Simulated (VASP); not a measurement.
# NiO2 (P-3m1) in VASP: a series of runs

Runs on NiO2. Level: PBE. Tasks: optical spectrum, density of states.

All numbers are computed with VASP 6.6.1; they aren't measurements. Logs are shortened: lines on timing, memory, paths and dates and some standing lists are left out, and cuts for length are marked.

## Step 1: The structure

The structure is trigonal, space group P-3m1 (No. 164). Conventional cell: a = 2.799 Å, b = 2.799 Å, c = 4.618 Å, α = 90.00°, β = 90.00°, γ = 120.00°. Ni (site symmetry -3m) is surrounded by 6 O at 1.88 Å. O (site symmetry 3m) is surrounded by 3 Ni at 1.88 Å.

The cell comes from a database or a generator and needn't be the stable form of this composition.

## Step 2: Optical spectrum, PBE, collinear spin, ferromagnetic start

Contents of INCAR:

```
PREC = Accurate ; ENCUT = 520
EDIFF = 1E-6 ; ISMEAR = 0
SIGMA = 0.02 ; LREAL = F
LASPH = T ; NELM = 120
ALGO = Normal ; ISIF = 2
LWAVE = F ; LCHARG = F
ISPIN = 2 ; MAGMOM = 1 0 0
LORBIT = 11 ; LMAXMIX = 4
GGA = PE ; LOPTICS = T
NBANDS = 43 ; NEDOS = 2000
CSHIFT = 0.1
```

Contents of KPOINTS:

```
Automatic mesh
0
Gamma
  11 11 6
```

Contents of POSCAR:

```
NiO2
1.0
    2.7987818650      0.0000000000      0.0000000000
   -1.3993909325      2.4238161948      0.0000000000
    0.0000000000      0.0000000000      4.6182730000
Ni O
1 2
Direct
    0.0000000000      0.0000000000      0.5000000000
    0.3333333333      0.6666666667      0.2939610000
    0.6666666667      0.3333333333      0.7060390000
```

Potentials or basis: VASP PAW PBE potentials, release 64 (Ni, O).

The run is started by

```bash
$ cat potpaw_PBE.64/Ni/POTCAR potpaw_PBE.64/O/POTCAR > POTCAR
$ mpirun -np 1 vasp_std > vasp.out
```

OUTCAR:

```text
PREC = Accurate
   ENCUT = 520
   EDIFF = 1E-6
   ISMEAR = 0
   LREAL = F
   LASPH = T
   NELM = 120
   ISIF = 2
   ISPIN = 2
   LORBIT = 11
   GGA = PE

 ion  position               nearest neighbor table
   1  0.000  0.000  0.500-   2 1.88   3 1.88   3 1.88   2 1.88   3 1.88   2 1.88
   2  0.333  0.667  0.294-   1 1.88   1 1.88   1 1.88
   3  0.667  0.333  0.706-   1 1.88   1 1.88   1 1.88

  LATTYP: Found a hexagonal cell.
 ALAT       =     2.7987818650
 C/A-ratio  =     1.6501010878

  Lattice vectors:

 A1 = (   2.7987818650,   0.0000000000,   0.0000000000)
 A2 = (  -1.3993909325,   2.4238161948,   0.0000000000)
 A3 = (   0.0000000000,   0.0000000000,   4.6182730000)

Analysis of symmetry for initial positions (statically):
=====================================================================
 Subroutine PRICEL returns:
 Original cell was already a primitive cell.

 Routine SETGRP: Setting up the symmetry group for a
 hexagonal supercell.

 Subroutine GETGRP returns: Found 12 space group operations
 (whereof 12 operations were pure point group operations)
 out of a pool of 24 trial point group operations.

The static configuration has the point symmetry D_3d.

Analysis of symmetry for dynamics (positions and initial velocities):
=====================================================================
 Subroutine PRICEL returns:
 Original cell was already a primitive cell.

 Routine SETGRP: Setting up the symmetry group for a
 hexagonal supercell.

 Subroutine GETGRP returns: Found 12 space group operations
 (whereof 12 operations were pure point group operations)
 out of a pool of 24 trial point group operations.

The dynamic configuration has the point symmetry D_3d.

Analysis of structural, dynamic, and magnetic symmetry:
=====================================================================
 Subroutine PRICEL returns:
 Original cell was already a primitive cell.

 Routine SETGRP: Setting up the symmetry group for a
 hexagonal supercell.

 Subroutine GETGRP returns: Found 12 space group operations
 (whereof 12 operations were pure point group operations)
 out of a pool of 24 trial point group operations.

The overall configuration has the point symmetry D_3d.

 Subroutine INISYM returns: Found 12 space group operations
 (whereof 12 operations are pure point group operations),
 and found     1 'primitive' translations

----------------------------------------------------------------------------------------

                                     Primitive cell

  volume of cell :      31.3291

  direct lattice vectors                    reciprocal lattice vectors
     2.798781865  0.000000000  0.000000000     0.357298299  0.206286269  0.000000000
    -1.399390933  2.423816195  0.000000000     0.000000000  0.412572538  0.000000000
     0.000000000  0.000000000  4.618273000     0.000000000  0.000000000  0.216531158

  length of vectors
     2.798781865  2.798781865  4.618273000     0.412572538  0.412572538  0.216531158

  position of ions in fractional coordinates (direct lattice)
     0.000000000  0.000000000  0.500000000
     0.333333333  0.666666667  0.293961000
     0.666666667  0.333333333  0.706039000

  ion indices of the primitive-cell ions
   primitive index   ion index
                 1           1
                 2           2
[... 121 lines left out ...]
  free energy    TOTEN  =       -17.44850738 eV

  energy without entropy =      -17.44850738  energy(sigma->0) =      -17.44850738

 E-fermi :   2.7577     XC(G=0): -10.7897

 val. band max:        2.6722497378   @ k =   0.0909   0.0909   0.5000
 cond. band min:       3.6051868703   @ k =   0.2727   0.0000   0.3333
 fundamental gap:      0.9329371325
 Fermi energy:         2.7576834444

 spin component 1

 k-point     1 :       0.0000    0.0000    0.0000
  band No.  band energies     occupation
      1     -16.8492      1.00000
      2     -14.4460      1.00000
      3      -3.0374      1.00000
      4      -2.7084      1.00000
      5      -2.7084      1.00000
      6       0.5472      1.00000
[... 613 lines left out ...]
     22      28.2726      0.00000
     23      31.6166      0.00000

 [... further k-points ...]

 spin component 2

 k-point     1 :       0.0000    0.0000    0.0000
  band No.  band energies     occupation
      1     -16.8492      1.00000
      2     -14.4460      1.00000
      3      -3.0374      1.00000
      4      -2.7084      1.00000
      5      -2.7084      1.00000
      6       0.5473      1.00000
[... 613 lines left out ...]
     22      28.2726      0.00000
     23      31.6166      0.00000

 [... further k-points ...]

 [bands above 23 left out]

------------------------ aborting loop because EDIFF is reached ----------------------------------------

  FORCE on cell =-STRESS in cart. coord.  units (eV):
  Direction    XX          YY          ZZ          XY          YZ          ZX
  --------------------------------------------------------------------------------------
  -------------------------------------------------------------------------------------
  Total        0.8935134      0.8935134      0.3682704      0.0000000     -0.0000000      0.0000000
  in kB       45.6944352     45.6944352     18.8334143      0.0000000     -0.0000000      0.0000000
  external PRESSURE =      36.7407615 kB  Pullay stress =       0.0000000 kB

 VOLUME and BASIS-vectors are now :
 -----------------------------------------------------------------------------
  energy-cutoff  :      520.00
  volume of cell :       31.33
      direct lattice vectors                 reciprocal lattice vectors
     2.798781865  0.000000000  0.000000000     0.357298299  0.206286269  0.000000000
    -1.399390933  2.423816195  0.000000000     0.000000000  0.412572538  0.000000000
     0.000000000  0.000000000  4.618273000     0.000000000  0.000000000  0.216531158

 POSITION                                       TOTAL-FORCE (eV/Angst)
 -----------------------------------------------------------------------------------
      0.00000      0.00000      2.30914         0.000000      0.000000      0.000000
     -0.00000      1.61588      1.35759        -0.000000     -0.000000     -0.031479
      1.39939      0.80794      3.26068         0.000000      0.000000      0.031479
 -----------------------------------------------------------------------------------
    total drift:                               -0.000000      0.000000      0.000000

  FREE ENERGIE OF THE ION-ELECTRON SYSTEM (eV)
  ---------------------------------------------------
  free  energy   TOTEN  =       -17.4485073796 eV

  energy  without entropy=      -17.4485073796  energy(sigma->0) =      -17.44850738

 electrical conductivity sigma (Mega S m-1) (frequency dependency in vasprun.xml)
  --------------------------------------------------------------------------------------
       0.000       0.000       0.000
       0.000       0.000       0.000
       0.000       0.000       0.000

  frequency dependent IMAGINARY DIELECTRIC FUNCTION (independent particle, no local field effects) density-density
     E(ev)      X         Y         Z        XY        YZ        ZX
  --------------------------------------------------------------------------------------------------------------
     0.00000     0.00000     0.00000     0.00000     0.00000     0.00000     0.00000
     0.94380     0.96079     0.96079     0.70385    -0.00000    -0.00000     0.00000
     1.88759    22.67294    22.67294     5.73354    -0.00000    -0.00000    -0.00000
     2.83139    22.45229    22.45229     9.80885     0.00000     0.00000    -0.00000
     3.77519     8.30951     8.30951     1.77329    -0.00000     0.00000     0.00000
     4.71898     4.10994     4.10994     7.91171     0.00000     0.00000     0.00000
[... 92 lines left out ...]
    92.49205     0.00020     0.00020     0.00020    -0.00000     0.00000     0.00000
    93.43584     0.00019     0.00019     0.00020    -0.00000     0.00000     0.00000

  frequency dependent      REAL DIELECTRIC FUNCTION (independent particle, no local field effects) density-density
     E(ev)        X           Y           Z          XY          YZ          ZX
  --------------------------------------------------------------------------------------------------------------
     0.00000    16.81316    16.81316     8.69529     0.00000     0.00000     0.00000
     0.94380    20.11094    20.11094    10.54738     0.00000     0.00000     0.00000
     1.88759    24.70133    24.70133     7.25389     0.00000     0.00000    -0.00000
     2.83139    -5.53705    -5.53705     3.35135    -0.00000    -0.00000    -0.00000
     3.77519    -1.58533    -1.58533     2.85206    -0.00000    -0.00000     0.00000
     4.71898    -2.92745    -2.92745    10.71010    -0.00000     0.00000    -0.00000
[... 92 lines left out ...]
    92.49205     0.91907     0.91907     0.91923    -0.00000    -0.00000    -0.00000
    93.43584     0.92095     0.92095     0.92112    -0.00000    -0.00000    -0.00000

  frequency dependent IMAGINARY DIELECTRIC FUNCTION (independent particle, no local field effects) current-current
     E(ev)      X         Y         Z        XY        YZ        ZX
  --------------------------------------------------------------------------------------------------------------
     0.00000    66.96919    66.96919    32.59507     0.00000    -0.00000     0.00000
     0.94380     5.00268     5.00268     2.72262     0.00000    -0.00000     0.00000
     1.88759    25.12658    25.12658     6.38051     0.00000    -0.00000    -0.00000
     2.83139    21.95279    21.95279     9.96010     0.00000     0.00000     0.00000
     3.77519     8.16716     8.16716     1.86978     0.00000    -0.00000    -0.00000
     4.71898     3.94169     3.94169     8.32728     0.00000    -0.00000     0.00000
[... 92 lines left out ...]
    92.49205     0.00003     0.00003     0.00003     0.00000     0.00000    -0.00000
    93.43584     0.00003     0.00003     0.00003     0.00000     0.00000    -0.00000

  frequency dependent      REAL DIELECTRIC FUNCTION (independent particle, no local field effects) current-current
     E(ev)        X           Y           Z          XY          YZ          ZX
  --------------------------------------------------------------------------------------------------------------
     0.00000    16.68017    16.68017     8.63241     0.00000    -0.00000     0.00000
     0.94380    19.87755    19.87755    10.38372     0.00000    -0.00000     0.00000
     1.88759    22.25965    22.25965     6.64828     0.00000     0.00000    -0.00000
     2.83139    -7.10312    -7.10312     2.65823     0.00000    -0.00000    -0.00000
     3.77519    -2.00903    -2.00903     2.76246    -0.00000    -0.00000     0.00000
     4.71898    -3.09144    -3.09144    10.37356    -0.00000     0.00000    -0.00000
[... 92 lines left out ...]
    92.49205     0.91909     0.91909     0.91924    -0.00000     0.00000    -0.00000
    93.43584     0.92096     0.92096     0.92112    -0.00000     0.00000    -0.00000

 total charge

# of ion       s       p       d       tot
------------------------------------------
    1        0.505   0.800   8.205   9.509
    2        1.594   3.323   0.000   4.917
    3        1.594   3.323   0.000   4.917
--------------------------------------------------
tot          3.692   7.446   8.205  19.343

 magnetization (x)

# of ion       s       p       d       tot
------------------------------------------
    1       -0.000  -0.000   0.000   0.000
    2       -0.000  -0.000   0.000  -0.000
    3       -0.000  -0.000   0.000  -0.000
--------------------------------------------------
tot         -0.000  -0.000   0.000   0.000
```

It took 87 s on 1 thread of Intel Xeon 6975P-C (Granite Rapids), shared host; peak memory 0.39 GiB.

Results:

```
Free energy                                           : -17.4485 eV
Pressure                                              : 3.7 GPa
Largest force                                         : 0.031 eV/Å
Band gap on the k mesh                                : 0.93 eV, indirect (least direct gap 1.19 eV)
Net moment                                            : 0.00 μB per cell
Valence electrons inside the program's atomic spheres : Ni 9.51; O 4.92
```

Forces on the atoms (eV/Å):
```
Ni   0.000  0.000  0.000
O    0.000  0.000 -0.031
O    0.000  0.000  0.031
```

Dielectric function (mean over the directions given):
```
energy (eV)  real part  imaginary part
       0.28      14.30            0.14
       0.94      16.92            0.88
       1.60      22.26            9.40
       2.27       6.28           22.59
       2.93      -4.59           14.53
       3.59      -2.51            6.45
       4.34      -1.18            5.13
       5.00      -0.82            8.61
       5.66      -2.10            2.66
       6.32      -0.93            2.21
       6.98      -1.50            3.24
       7.64      -1.25            0.84
       8.40       0.14            0.24
       9.06       0.84            0.44
       9.72       0.87            0.55
      10.38       1.12            0.48
      11.04       1.29            0.66
      11.70       1.53            0.68
      12.46       1.77            0.66
      13.12       1.75            0.83
      13.78       1.94            0.95
      14.44       2.17            1.26
      15.10       2.13            1.47
      15.76       2.10            1.71
      16.52       1.76            2.15
      17.18       1.07            2.37
      17.84       1.22            1.80
      18.50       0.96            2.21
      19.16       0.75            2.00
      19.91       0.40            1.95
```

Caveat: spectra need much finer meshes, so this one isn't converged; independent-particle spectra lack excitons; an odd mesh through Γ misses points on the zone boundary, where band edges often lie.

## Step 3: Density of states, PBE, collinear spin, ferromagnetic start

POSCAR is that of step 2.

Contents of INCAR.step1:

```
SYSTEM = NiO2
PREC     = Accurate       ! precision mode
ENCUT    = 520            ! plane-wave cutoff, eV
EDIFF    = 1E-6           ! SCF threshold, eV
ISMEAR   = 0              ! smearing method
SIGMA    = 0.02           ! smearing width, eV
LREAL    = .FALSE.        ! projectors in reciprocal space
LASPH    = .TRUE.         ! aspherical terms in the spheres
NELM     = 150            ! most SCF steps
ALGO     = Normal         ! electronic algorithm
ISIF     = 2              ! what is computed and relaxed
LWAVE    = .FALSE.        ! write WAVECAR
LCHARG   = .TRUE.         ! write CHGCAR
ISPIN    = 2              ! spin polarisation
MAGMOM   = 1 0 0          ! initial moments
LMAXMIX  = 4              ! l up to which the mixer works
GGA      = PE             ! functional
```

Contents of KPOINTS.step1:

```
Automatic mesh
0
G
  11 11 6
  0 0 0
```

Contents of INCAR.step2:

```
SYSTEM = NiO2
PREC     = Accurate       ! precision mode
ENCUT    = 520            ! plane-wave cutoff, eV
EDIFF    = 1E-6           ! SCF threshold, eV
ISMEAR   = -5             ! smearing method
SIGMA    = 0.02           ! smearing width, eV
LREAL    = .FALSE.        ! projectors in reciprocal space
LASPH    = .TRUE.         ! aspherical terms in the spheres
NELM     = 150            ! most SCF steps
ALGO     = Normal         ! electronic algorithm
ISIF     = 2              ! what is computed and relaxed
LWAVE    = .FALSE.        ! write WAVECAR
LCHARG   = .FALSE.        ! write CHGCAR
ISPIN    = 2              ! spin polarisation
MAGMOM   = 1 0 0          ! initial moments
LORBIT   = 10             ! projections on sites
LMAXMIX  = 4              ! l up to which the mixer works
GGA      = PE             ! functional
NEDOS    = 1001           ! points of the DOS
ICHARG   = 11             ! starting density
```

Contents of KPOINTS.step2:

```
Automatic mesh
0
G
  17 17 9
  0 0 0
```

Potentials or basis: VASP PAW PBE potentials, release 64 (Ni, O).

The run is started by

```bash
$ cat potpaw_PBE.64/Ni/POTCAR potpaw_PBE.64/O/POTCAR > POTCAR
$ cp INCAR.step1 INCAR
$ cp KPOINTS.step1 KPOINTS
$ mpirun -np 1 vasp_std > vasp.out
$ cp INCAR.step2 INCAR
$ cp KPOINTS.step2 KPOINTS
$ mpirun -np 1 vasp_std > vasp.out
```

Run time: 78 s. Hardware: 1 thread of Intel Xeon 6975P-C (Granite Rapids), shared host; peak memory 0.32 GiB.

Results (log left out):

| Item | Value |
| --- | --- |
| Net moment | 0.00 μB per cell |
| Valence electrons inside the program's atomic spheres | Ni 9.51; O 4.92 |

Levels at points of the mesh, in eV from the valence-band top:
Spin up:
| k point | band 9 | band 10 | band 11 | band 12 | band 13 | band 14 |
| --- | --- | --- | --- | --- | --- | --- |
| (0.00, 0.00, 0.00) | -0.99 | -0.67 | -0.44 | 2.21 | 2.21 | 7.79 |
Spin down:
```csv
k point,band 9,band 10,band 11,band 12,band 13,band 14
"(0.00, 0.00, 0.00)",-0.99,-0.67,-0.44,2.21,2.21,7.79
```

States per cell in windows of 1 eV (zero at the valence-band top; states under -8 eV left out):
```csv
from (eV),up,down,Ni1_d_up,Ni1_d_down,O2_p_up,O3_p_up,O2_p_down,O3_p_down
-8.0,0.00,0.00,0.00,0.00,0.00,0.00,0.00,0.00
-7.0,0.27,0.27,0.07,0.07,0.05,0.05,0.05,0.05
-6.0,1.68,1.68,0.65,0.65,0.32,0.32,0.32,0.32
-5.0,1.12,1.12,0.36,0.36,0.24,0.24,0.24,0.24
-4.0,1.50,1.50,0.61,0.61,0.29,0.29,0.29,0.29
-3.0,0.77,0.77,0.31,0.31,0.16,0.16,0.16,0.16
-2.0,2.08,2.07,1.25,1.25,0.28,0.28,0.28,0.28
-1.0,1.64,1.64,0.79,0.79,0.31,0.31,0.31,0.31
0.0,0.00,0.00,0.00,0.00,0.00,0.00,0.00,0.00
1.0,1.77,1.77,0.87,0.87,0.35,0.35,0.35,0.35
2.0,0.26,0.26,0.12,0.12,0.06,0.06,0.06,0.06
3.0,0.00,0.00,0.00,0.00,0.00,0.00,0.00,0.00
4.0,0.00,0.00,0.00,0.00,0.00,0.00,0.00,0.00
5.0,0.00,0.00,0.00,0.00,0.00,0.00,0.00,0.00
6.0,0.00,0.00,0.00,0.00,0.00,0.00,0.00,0.00
7.0,0.00,0.00,0.00,0.00,0.00,0.00,0.00,0.00
```

## Step 4: The reference run

An earlier run on the cell as given: functional PBE; potentials or basis VASP PAW PBE potentials, release 64 (Ni, O); cutoff 520 eV; k mesh 11 × 11 × 6; occupations fermi-dirac, width 0.05 eV; collinear spin, ferromagnetic start; starting moments [1.0, 0.0, 0.0] μB.

* Pressure: 3.6 GPa
* Largest force: 0.031 eV/Å
* Band gap on the k mesh: 0.93 eV, indirect (least direct gap 1.19 eV)
* Net moment: 0.00 μB per cell
* Valence electrons inside the program's atomic spheres: Ni 9.51; O 4.92

## Step 5: Summary

| task | smearing | k mesh for the DOS | occupations for the DOS | gap on the mesh (eV) | pressure (GPa) | moment (μB) | largest force (eV/Å) |
| --- | --- | --- | --- | --- | --- | --- | --- |
| optical spectrum | gaussian 0.02 eV | - | - | 0.93 | 3.7 | 0.00 | 0.03 |
| density of states | gaussian 0.02 eV | 17 × 17 × 9 | tetrahedron | - | - | 0.00 | - |
| single point | fermi-dirac 0.05 eV | - | - | 0.93 | 3.6 | 0.00 | 0.03 |

Alike in all rows: level PBE; potentials or basis VASP PAW PBE potentials, release 64 (Ni, O); spin collinear, ferromagnetic start; cell as given; k mesh 11 × 11 × 6; cutoff (eV) 520.

Caveats: an odd mesh through Γ misses points on the zone boundary, where band edges often lie (some runs); spectra need much finer meshes, so this one isn't converged (some runs); independent-particle spectra lack excitons (some runs).

Absolute energies hang on the potentials; compare differences alone.
